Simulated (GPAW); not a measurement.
SnP:

```
CELL_PARAMETERS angstrom
-1.92034 1.92034 3.03504
1.92034 -1.92034 3.03504
1.92034 1.92034 -3.03504
ATOMIC_POSITIONS crystal
Sn 0.00061 0.00061 0.00000
P 0.57139 0.57139 0.00000
```

The cell comes from a database or a generator and needn't be the stable form of this composition.

| Quantity | Value |
| --- | --- |
| Program | GPAW 26.7.0 |
| Task | single point |
| Functional | PBE |
| Potentials or basis | GPAW PAW data sets (gpaw-data 1.2.1) |
| Cutoff | 600 eV |
| Basis | pw |
| k mesh | 10 × 10 × 10 |
| Occupations | fermi-dirac, width 0.05 eV |
| Spin | no spin polarisation |

On this cell: pressure 1.2 GPa; largest force 0.119 eV/Å; band gap on the k mesh none (metal or under the smearing width).

The same run follows on a disturbed copy (atoms moved at random, drawn with an rms of 0.05 Å):

```xyz
2
Lattice="-1.9203 1.9203 3.0350 1.9203 -1.9203 3.0350 1.9203 1.9203 -3.0350" Properties=species:S:1:pos:R:3 pbc="T T T"
Sn    0.0487   -0.0437   -0.0005
P    -0.0395    0.0015    3.5033
```

Question: What changes?

Answer: The energy (extrapolated to zero smearing) moves by +13.2 meV/atom; pressure 1.9 GPa; largest force 0.501 eV/Å; band gap on the k mesh none (metal or under the smearing width).

Forces on the atoms (eV/Å):
```
Sn  -0.310  0.166  0.356
P    0.310 -0.166 -0.356
```

Stress tensor (GPa, compression positive):
```
 1.46 -0.54 -0.25
-0.54  1.48  0.12
-0.25  0.12  2.81
```

Run times: of two timed runs behind this (PBE single point; inputs of 2 atoms), the shorter took 51 s of wall time and the longer 4.1 min, on one thread of Arm Neoverse V1. The hosts were shared, so the times are rough.
